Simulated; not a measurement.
Density of states of CaSn

```yaml
crystal:
  lattice:
    - [2.41376, -5.75365, 0.00000]
    - [2.41376, 5.75365, 0.00000]
    - [0.00000, 0.00000, 4.38321]
  atoms:
    - { symbol: Ca, position: [0.13331, 0.86669, 0.75000] }
    - { symbol: Ca, position: [0.86669, 0.13331, 0.25000] }
    - { symbol: Sn, position: [0.41565, 0.58435, 0.75000] }
    - { symbol: Sn, position: [0.58435, 0.41565, 0.25000] }
```

Structure from Materials Project entry mp-2450 (possibly hypothetical), not relaxed further.

No spin–orbit coupling, which matters for the heavy atoms here.

All numbers below come from DFT, PBEsol, all-electron LAPW, scalar-relativistic.

The runs use a Γ-centred 8×8×8 k mesh, Fermi–Dirac smearing of 0.05 eV, basis error target 0.5 meV/atom, no spin polarisation.

States per eV and cell, averaged over 0.4 eV, from -9.4 to 2.0 eV, with energies (bin centres) from the Fermi level; empty bins are left out. 

```
E (eV)  total
  -9.3   0.47
  -8.9   1.70
  -8.5   1.04
  -8.1   0.81
  -7.7   0.68
  -7.3   0.66
  -6.9   0.64
  -6.5   0.84
  -6.1   1.53
  -5.7   1.54
  -5.3   0.10
  -3.7   0.68
  -3.3   1.84
  -2.9   1.99
  -2.5   2.46
  -2.1   2.46
  -1.7   3.58
  -1.3   3.22
  -0.9   1.73
  -0.5   0.96
  -0.1   1.50
   0.3   2.58
   0.7   2.52
   1.1   2.38
   1.5   2.38
   1.9   2.99
```

Time and hardware: the run behind this (4 atoms in its input) needed 2.7 min (wall time) on one thread (processor not recorded). The program was a development build.
